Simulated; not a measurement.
A 3-atom cell of Li₂S started from a crystallographic database, relaxed with r2SCAN: space group Fm-3m (No. 225), cubic; conventional cell a = 5.691 Å, 15.36 Å³ an atom. Li is surrounded by 4 S at 2.46 Å; S is surrounded by 8 Li at 2.46 Å. The primitive cell holds 3 atoms in 46.07 Å³. The values are computed, spin-unpolarised, and not measurements.

Computed values: HSE06 (6×6×6) gives a least gap of 4.34 eV and a least direct gap of 5.34 eV. r2SCAN's ε∞ is 3.63. PBEsol's static dielectric constant, on its own cell and averaged over directions, is 7.5.

(1) At what wavelength does absorption set in by HSE06, excitons left aside?

(2) What refractive index and reflectivity at normal incidence follow, below the gap and above the phonons?

(3) As a gate dielectric 5 nm thick, what equivalent oxide thickness and capacitance would it have, with 3.9 for amorphous SiO₂?

Results:

(1) λ = 1239.84 eV nm/E: 286 nm for the least gap, where it needs phonons and is weak, and 232 nm for direct transitions. That lies in the ultraviolet, so by this gap the crystal is transparent to visible light.

(2) n = √3.63 = 1.905; R = ((n − 1)/(n + 1))² = (0.905/2.905)² = 9.7 % a face.

(3) EOT = t × 3.9/κ = 5 × 3.9/7.5 = 2.60 nm; C/A = ε₀κ/t = 8.854 × 7.5/5 = 13.3 fF/µm². This takes the ideal crystal's mean κ, without interface layers.

The meshes of the hybrids are coarse, so their gaps aren't converged to the digits shown.

Time and hardware: 8 timed runs behind this took 0.58 to 43 s of wall time each (median 3.3 s), on 2 threads (processor not recorded). Of these: PBE band structure (3 atoms), 0.98 s; PBEsol relaxation (3 atoms), 1.6 s; PBE relaxation (3 atoms), 2.1 s; r2SCAN relaxation (3 atoms), 4.5 s; PBEsol phonon run, 8.2 s; HSE06 single point (3 atoms), 43 s. The times give a sense of scale, and aren't a controlled comparison. The program was a development build.
